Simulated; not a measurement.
## LiPd: pressure and energy less free atoms against volume scale

Periodic Kohn-Sham DFT of a crystal at fixed atoms, scaled to volume_scale times the given cell; pressure positive in compression, energy less spherical unpolarised free atoms, largest_vzz the field gradient of largest size among the nuclei. The results are calculated, by an electronic-structure code.

The cell before it is scaled or strained (space group P-6m2, No. 187):
```
LiPd
1.0
      2.7670     0.0000     0.0000
     -1.3835     2.3963     0.0000
      0.0000     0.0000     4.1490
Li Pd
1 1
Direct
  0.66667 0.33333 0.00000
  0.00000 0.00000 0.50000
```

Settings of every row: method all-electron LAPW; functional PBEsol; relativity scalar; k mesh 14x14x8; filling fermi-dirac; smearing width 0.05 eV; basis error target 0.25 meV/atom; nucleus gaussian.

Atom start moment: 0 on all atoms.

```
row  volume scale  V (Å³/atom)  pressure (GPa)  energy less free atoms (eV/atom)
  1          0.94        12.93           4.229                           -3.6056
  2          0.96       13.205           1.928                           -3.6109
  3          0.98        13.48          -0.112                           -3.6124
  4          0.99       13.618               ?                                 ?
  5             1       13.755          -1.919                           -3.6106
  6          1.01       13.893          -2.745                           -3.6086
  7          1.02        14.03          -3.521                           -3.6059
  8          1.04       14.305           -4.94                           -3.5987
  9          1.06        14.58          -6.196                           -3.5891
```

Question: what pressure and energy less free atoms should row 4 give?

Worked fit of pressure. Take u = (V_r/V)^(2/3) − 1 with V_r = 13.824 Å³ an atom, which is twice the finite (Eulerian) strain; such expansions in the strain, on which the Birch-Murnaghan equation of state is built, carry the rest volume and the bulk modulus. The shown rows have u = 0.04558, 0.03101, 0.01694, 0.00334, -0.00331, -0.00981, -0.02254, -0.03487. Least squares give pressure = −2.3391 + 124.407 × u + 411.35 × u² + 454 × u³ GPa; a parabola predicts inner rows, each left out in turn, worse (root mean square 0.0075 against 0.001 GPa). The rows lie off it by 0.000, 0.000, -0.001, 0.000, 0.001, -0.001, -0.001, 0.000. The pressure vanishes at u = 0.0177, or V = 13.46 Å³ an atom, and there the bulk modulus at fixed shape and fractions is B = −V dP/dV = (2/3)(1 + u) dP/du = 94.6 GPa. Letting shape and atoms relax would as a rule lower it, by much in layered, chain or molecular crystals. The withheld row has u = 0.01006, so the fit gives −2.3391 + 124.407 × (0.01006) + 411.35 × (0.01006)² + 454 × (0.01006)³ = -1.045 GPa.

The calculation gave -1.043 GPa. The fit lies 0.002 GPa (0.019 % of the column's range) below it; its largest miss of a shown row is 0.001 GPa.

Worked fit of energy less free atoms. Take u = (V_r/V)^(2/3) − 1 with V_r = 13.824 Å³ an atom, which is twice the finite (Eulerian) strain; such expansions in the strain, on which the Birch-Murnaghan equation of state is built, carry the rest volume and the bulk modulus. The shown rows have u = 0.04558, 0.03101, 0.01694, 0.00334, -0.00331, -0.00981, -0.02254, -0.03487. Least squares give energy less free atoms = −3.6097 − 0.3031 × u + 8.4 × u² + 4.8 × u³ eV/atom; a parabola predicts inner rows, each left out in turn, worse (root mean square 8.6e-05 against 3.8e-05 eV/atom). All shown rows lie on it to the printed digit. Its lowest point lies at u = 0.0178, or V = 13.46 Å³ an atom, and the curvature there gives the bulk modulus at fixed shape and fractions, B = (4/9)(1 + u)² E″(u)/V = 94.8 GPa. Letting shape and atoms relax would as a rule lower it, by much in layered, chain or molecular crystals. The withheld row has u = 0.01006, so the fit gives −3.6097 − 0.3031 × (0.01006) + 8.4 × (0.01006)² + 4.8 × (0.01006)³ = -3.6119 eV/atom.

The calculation gave -3.6119 eV/atom. The fit meets it to the printed digit.

Time and hardware: 9 timed runs behind this (inputs of 2 atoms) needed 40 to 53 s of wall time each (median 42 s), on one thread of Arm Neoverse V1. Launch command: `dft run input.yaml --threads 1 --pin off --max-ram 3072MiB --backend cpu --events-out ev --progress --plain --runs-dir out`. The hosts were shared with other jobs. The program was a development build.
